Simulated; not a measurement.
Clean, relaxed (001) surface of CuO, space group C2/c (No. 15) (top face towards +c; atoms held fixed, by place in the list: 1, 2, 3, 4):

```xyz
8
Lattice="2.8941 0.0000 0.0000 0.0117 2.8941 0.0000 0.0000 0.0000 25.9110" Properties=species:S:1:pos:R:3 pbc="T T T"
O     1.4529    1.4473    8.5000
Cu    1.4474    0.0003    9.7730
O     1.4535    1.4474   11.0460
Cu    0.0065    1.4477   12.3190
O     1.4536    1.4480   13.5909
Cu    1.4479    0.0009   14.8647
O     1.4539    1.4480   16.1368
Cu    0.0069    1.4481   17.3160
```

The calculation used an electronic-structure code, DFT PBEsol, scalar-relativistic, plane waves, PAW. Cutoff 420 eV; k points 10×10×1 on the computed 8-atom cell (Γ-centred); Gaussian smearing, width 0.10 eV; no spin polarisation. A dipole correction removes the field between periodic images along c.

CH is adsorbed on the top face, one adsorbate per 8.4 Å², and relaxed from 2 starting sites (fractions of a and b). E_ads counts from the clean slab and the free adsorbate (spin-polarised where it has unpaired electrons); negative means bound. Heights count from the highest slab atom after relaxation. Δφ is the top face's. Δp counts per cell along +c. Bonded neighbours lie within 1.25 times the sum of covalent radii (1.35 for H) and, on that scale, within 12 % of the closest. With the adsorbate the cell is lengthened along c to keep the vacuum.

```tsv
start	ends at	E_ads (eV)	height (Å)	shortest contact	Δφ (eV)	Δp (e·Å)	whole?
top (Cu) at (0.00, 0.50)	(0.00, 0.50), 1 bonded neighbour (Cu)	-3.99	1.73	C–Cu 1.74 Å	-0.98	+0.045	yes
hollow (Cu-Cu) at (0.50, 0.00)	(0.50, 0.00), 4 bonded neighbours (Cu)	-5.06	0.67	C–Cu 2.15 Å	-0.58	+0.026	yes
```

Among the sites tried, the lowest end comes from the hollow (Cu-Cu) at (0.50, 0.00) start; other sites may lie lower.

Each end is the local minimum or symmetric point that its start leads to. This ideal cut is polar: the work functions of its two faces differ by 3.8 eV. Real polar faces reconstruct or get covered, and then bind electron donors or acceptors far more weakly.

Spin polarisation was left out, and a magnetic state may lie lower.

Cost: 4 of the runs behind this (PBEsol relaxation; inputs of 2 to 10 atoms) took 2.2 to 3.9 min of wall time each, on 1 to 2 threads of Arm Neoverse V2 or Intel Xeon Platinum 8559C (Emerald Rapids), where recorded. Launch command of the longest: `dft run input.yaml --threads 2 --pin off --max-ram 5120MiB --backend cpu --events-out ev --progress --plain --runs-dir out`. Some hosts were shared, and the program was a development build.
